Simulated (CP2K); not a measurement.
**AlAs in CP2K: convergence with eps scf**

Input of the first run (eps scf 1.0E-3); the others differ in this setting and in those tied to it:

alas_converge.inp

```
&GLOBAL
  PROJECT alas_converge
  RUN_TYPE ENERGY_FORCE
  PRINT_LEVEL LOW
&END GLOBAL
&FORCE_EVAL
  METHOD QS
  STRESS_TENSOR ANALYTICAL
  &DFT
    BASIS_SET_FILE_NAME BASIS_MOLOPT_UZH
    POTENTIAL_FILE_NAME GTH_POTENTIALS
    &MGRID
      CUTOFF 450
      REL_CUTOFF 60
      NGRIDS 5
    &END MGRID
    &QS
      METHOD GPW
      EPS_DEFAULT 1.0E-9
    &END QS
    &KPOINTS
      SCHEME MONKHORST-PACK 6 6 6
      GAMMA_CENTERED T
      SYMMETRY T
      SYMMETRY_BACKEND SPGLIB
    &END KPOINTS
    &SCF
      SCF_GUESS ATOMIC
      EPS_SCF 1.0E-3
      MAX_SCF 100
      ADDED_MOS 10
      CHOLESKY OFF
      EPS_EIGVAL 1.0E-7
      &DIAGONALIZATION ON
        ALGORITHM STANDARD
      &END DIAGONALIZATION
      &MIXING ON
        METHOD BROYDEN_MIXING
        ALPHA 0.4
        BETA 1.5
        NBUFFER 8
      &END MIXING
      &SMEAR ON
        METHOD FERMI_DIRAC
        ELECTRONIC_TEMPERATURE [K] 1160.452
      &END SMEAR
    &END SCF
    &XC
      &XC_FUNCTIONAL
        &GGA_X_B88
        &END GGA_X_B88
        &GGA_C_LYP
        &END GGA_C_LYP
      &END XC_FUNCTIONAL
    &END XC
    &PRINT
      &KPOINTS ON
      &END KPOINTS
      &MULLIKEN ON
      &END MULLIKEN
      &MO ON
        ENERGIES T
        OCCUPATION_NUMBERS T
        &EACH
          QS_SCF 0
        &END EACH
        ADD_LAST NUMERIC
      &END MO
    &END PRINT
  &END DFT
  &SUBSYS
    &CELL
      ABC 4.0027900669 4.0027900670 4.0027900669
      ALPHA_BETA_GAMMA 59.9999999999 59.9999999994 59.9999999997
      PERIODIC XYZ
    &END CELL
    &COORD
      SCALED
      As  0.7282300000 0.7386240000 0.7704350000
      Al  0.0003810000 -0.0111930000 -0.0062820000
    &END COORD
    &KIND As
      BASIS_SET DZVP-MOLOPT-PBE-GTH-q5
      POTENTIAL GTH-BLYP-q5
    &END KIND
    &KIND Al
      BASIS_SET DZVP-MOLOPT-PBE-GTH-q3
      POTENTIAL GTH-BLYP-q3
    &END KIND
    &PRINT
      &ATOMIC_COORDINATES ON
      &END ATOMIC_COORDINATES
      &CELL ON
      &END CELL
    &END PRINT
  &END SUBSYS
  &PRINT
    &FORCES ON
    &END FORCES
    &STRESS_TENSOR ON
    &END STRESS_TENSOR
  &END PRINT
&END FORCE_EVAL
```

Potentials or basis: GTH_POTENTIALS As GTH-BLYP-q5, Al GTH-BLYP-q3; DZVP-MOLOPT-PBE-GTH basis.

The run is started by

```bash
$ OMP_NUM_THREADS=1 cp2k.psmp -i alas_converge.inp -o alas_converge.out
```

The cell isn't the ideal one: atoms moved at random, drawn with an rms of 0.1 Å.

Hardware: 1 thread of Arm Neoverse V1, on a shared host.

| eps scf | energy less the tightest run, at zero smearing (meV/atom) | SCF cycles | CPU time (s) | peak memory (GiB) |
| --- | --- | --- | --- | --- |
| 1.0E-3 | 0.00 | 9 | 12 | 0.26 |
| 1.0E-4 | 0.00 | 11 | 15 | 0.26 |
| 1.0E-5 | 0.00 | 13 | 17 | 0.26 |
| 1.0E-6 | 0.00 | 16 | 21 | 0.26 |
| 1.0E-7 | 0.00 | 18 | 22 | 0.26 |
| 1.0E-8 | 0.00 | 20 | 25 | 0.26 |

Against the tightest run, the energy stays within 1 meV/atom from 1.0E-3 on. The tightest run that finished is the yardstick and may itself not be fully converged.
